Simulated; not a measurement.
Relaxing BiRh

All numbers below come from an electronic-structure code, DFT PBEsol, scalar-relativistic, plane waves, PAW. Run with 420 eV cutoff, 6×6×8 k-mesh, Gaussian smearing of 0.10 eV, no spin polarisation.

What was changed in RhPb: Pb → Bi on all its sites, cell and atoms relaxed.

Spin–orbit coupling is left out, which can shift energies with elements as heavy as these.

Command:

```bash
dft run input.yaml --threads 1 --pin off --max-ram 2560MiB --backend cpu --events-out ev --progress --plain --runs-dir out
```

Input:

```yaml
crystal:
  lattice:
    - [5.6895500365, 0.0, 0.0]
    - [-2.8447750182, 4.9272948677, 0.0]
    - [0.0, 0.0, 4.4637182138]
  atoms:
    - { symbol: Rh, position: [0.5, 0.0, 0.0] }
    - { symbol: Rh, position: [0.5, 0.5, 0.0] }
    - { symbol: Rh, position: [0.0, 0.5, 0.0] }
    - { symbol: Bi, position: [0.3333333333, 0.6666666667, 0.5] }
    - { symbol: Bi, position: [0.6666666667, 0.3333333333, 0.5] }
    - { symbol: Bi, position: [0.0, 0.0, 0.0] }
basis:
  ecutwfc: 420
kpoints:
  mp_grid: { grid: [6, 6, 8] }
hamiltonian:
  xc: pbesol
scf:
  occupations: { method: gaussian, width: 0.1 }
output:
  forces: true
  stress: true
  eigenvalues: true
relax:
  adjacent_minimum: "off"
  f_tol: 0.01
  max_steps: 60
  cell: { stress_tol: 0.1 }
```

F is the free energy. Steps run on the plane waves of an earlier cell, but the last one, and at times one on the way, on a freshly chosen basis, so a repeated geometry can differ a little in energy.

At step 2 the energy rises: a step can overshoot before the optimiser corrects it.

Steps:

| step | F − F(1) (eV) | largest force component (eV/Å) | V (Å³/atom) | P (GPa) |
| --- | --- | --- | --- | --- |
| 1 | 0.0000 | 0.000 | 20.856 | 1.96 |
| 2 | 0.0242 | 0.000 | 21.758 | -3.09 |
| 3 | -0.0113 | 0.000 | 21.198 | -0.11 |
| 4 | -0.0114 | 0.000 | 21.181 | -0.01 |
| 5 | -0.0121 | 0.000 | 21.181 | -0.02 |

Relaxed structure:

```yaml
crystal:
  lattice:
    - [5.71245, 0.00000, 0.00000]
    - [-2.85622, 4.94712, 0.00000]
    - [0.00000, 0.00000, 4.49704]
  atoms:
    - { symbol: Rh, position: [0.50000, 0.00000, 0.00000] }
    - { symbol: Rh, position: [0.50000, 0.50000, 0.00000] }
    - { symbol: Rh, position: [0.00000, 0.50000, 0.00000] }
    - { symbol: Bi, position: [0.33333, 0.66667, 0.50000] }
    - { symbol: Bi, position: [0.66667, 0.33333, 0.50000] }
    - { symbol: Bi, position: [0.00000, 0.00000, 0.00000] }
```

The structure is hexagonal, space group P6/mmm (No. 191). The conventional cell has a = 5.712 Å, b = 5.712 Å, c = 4.497 Å, α = 90.00°, β = 90.00°, γ = 120.00°. Rh (site symmetry mmm) is surrounded by 6 Bi at 2.79 to 2.86 Å and 4 Rh at 2.86 Å. Bi (site symmetry -6m2) is surrounded by 6 Rh at 2.79 Å. Bi (site symmetry 6/mmm) has 6 Rh at 2.86 Å as nearest neighbours.

The run converged. It took 74 s on 1 thread of Arm Neoverse V2, on a shared host, peak memory 0.5 GiB.